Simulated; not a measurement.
Runs of the program on Ga2O3. The typed cell holds 10 atoms: a = 5.322 Å, b = 5.322 Å, c = 5.322 Å, α = 55.82°, β = 55.82°, γ = 55.82°.

```csv
task,level,cell,k mesh,cutoff (eV),points for each segment of the path,gap on the mesh (eV),pressure (GPa),relaxed volume (Å³/atom),largest force (eV/Å)
band structure,r2SCAN,as given,7 × 7 × 7,500,10,2.42,11.9,-,6.86
relaxation of cell and atoms,PBEsol+D3(BJ),relaxed,7 × 7 × 7,420,-,2.85,0.0,9.57,-
single point,PBE,as given,4 × 4 × 4,420,-,1.82,20.9,-,(a)
single point,PBE,as given,7 × 7 × 7,250,-,(b),26.9,-,7.27
relaxation of cell and atoms,LDA,relaxed,7 × 7 × 7,420,-,3.04,0.0,9.41,-
```

Alike in all rows: potentials or basis built-in PAW; no spin polarisation; smearing fermi-dirac 0.05 eV.

Question: Fill in the values left out.

Answer: (a) 6.72; (b) 1.63.

Caveats: the PAW data sets come from PBE, with cores solved anew for the run's functional, which leaves a small shift of forces and pressure (some runs); forces of over 1 eV/Å show positions far from the minimum, so gaps and moduli don't describe the material at rest (some runs); odd divisions of the mesh miss points on the zone boundary, where band edges often lie, so the gap on the mesh can be too wide (some runs); the plane-wave basis is chosen anew once the cell has moved, so the energies of steps on either side of that aren't comparable (some runs); so large a pressure means that the cell lies far from this level's equilibrium, or that cutoff or potentials fall short (some runs); the pressure holds a Pulay correction of +143.1 GPa for the finite cutoff (some runs); the cutoff lies under the one recommended for these potentials (some runs).

A k mesh can miss the band edges, and the runs leave out spin-orbit coupling on Ga.

Wall-clock times with 10 atoms in the input: PBE single point (2 runs), 14 to 32 s each; r2SCAN band structure, 2.7 min; PBEsol+D3(BJ) cell relaxation, 6.3 min; LDA cell relaxation, 6.6 min. They ran on 4 threads of Intel Xeon at 2.5 GHz (Skylake/Cascade Lake). Launch command: `dft run input.yaml --threads 4 --pin off --max-ram 11264MiB --backend cpu --events-out ev --progress --plain --runs-dir out`. This isn't a like-for-like benchmark. The hosts were shared, so the times are rough. The program was a development build.
